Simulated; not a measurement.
Space group I4/mmm (No. 139). a = 4.650 Å, b = 4.650 Å, c = 11.282 Å, α = 90.00°, β = 90.00°, γ = 90.00°
| atom | site | symmetry | x | y | z |
| --- | --- | --- | --- | --- | --- |
| Hg | 4e | 4mm | 0.0000 | 0.0000 | 0.1154 |
| Br | 4e | 4mm | 0.0000 | 0.0000 | 0.3454 |

Equation of state of this HgBr structure (not necessarily the ground state), with shape and atoms relaxed at each volume where symmetry leaves them free. These are results of an electronic-structure code, DFT PBE+D3(BJ), scalar-relativistic, plane waves, PAW, not measurements.

Plane waves to 420 eV, a k mesh through Γ of 8×8×8 on the computed 4-atom cell and Gaussian smearing (0.02 eV); no spin polarisation.

```json
{"V (Å³/atom)": "26.836", "E − E(largest V) (meV/atom)": "21.72", "P (GPa)": "3.57", "gap on mesh (eV)": "1.31"}
{"V (Å³/atom)": "27.751", "E − E(largest V) (meV/atom)": "5.04", "P (GPa)": "2.32", "gap on mesh (eV)": "1.47"}
{"V (Å³/atom)": "28.666", "E − E(largest V) (meV/atom)": "-5.32", "P (GPa)": "1.35", "gap on mesh (eV)": "1.62"}
{"V (Å³/atom)": "29.581", "E − E(largest V) (meV/atom)": "-10.75", "P (GPa)": "0.59", "gap on mesh (eV)": "1.77"}
{"V (Å³/atom)": "30.495", "E − E(largest V) (meV/atom)": "-12.34", "P (GPa)": "0.00", "gap on mesh (eV)": "1.91"}
{"V (Å³/atom)": "31.410", "E − E(largest V) (meV/atom)": "-10.98", "P (GPa)": "-0.45", "gap on mesh (eV)": "2.04"}
{"V (Å³/atom)": "32.325", "E − E(largest V) (meV/atom)": "-7.37", "P (GPa)": "-0.79", "gap on mesh (eV)": "2.15"}
{"V (Å³/atom)": "33.545", "E − E(largest V) (meV/atom)": "0.00", "P (GPa)": "-1.11", "gap on mesh (eV)": "2.30"}
```

Q: Fit a third-order Birch–Murnaghan equation to E(V).

A: V0 = 30.49 Å³/atom, B0 = 17 GPa, B0' = 7.9.

Spin-orbit coupling is left out, which matters for the bands of heavy elements.

Cost: 8 runs of about 6.9 core-minutes in all, on Arm Neoverse V2 (shared hosts).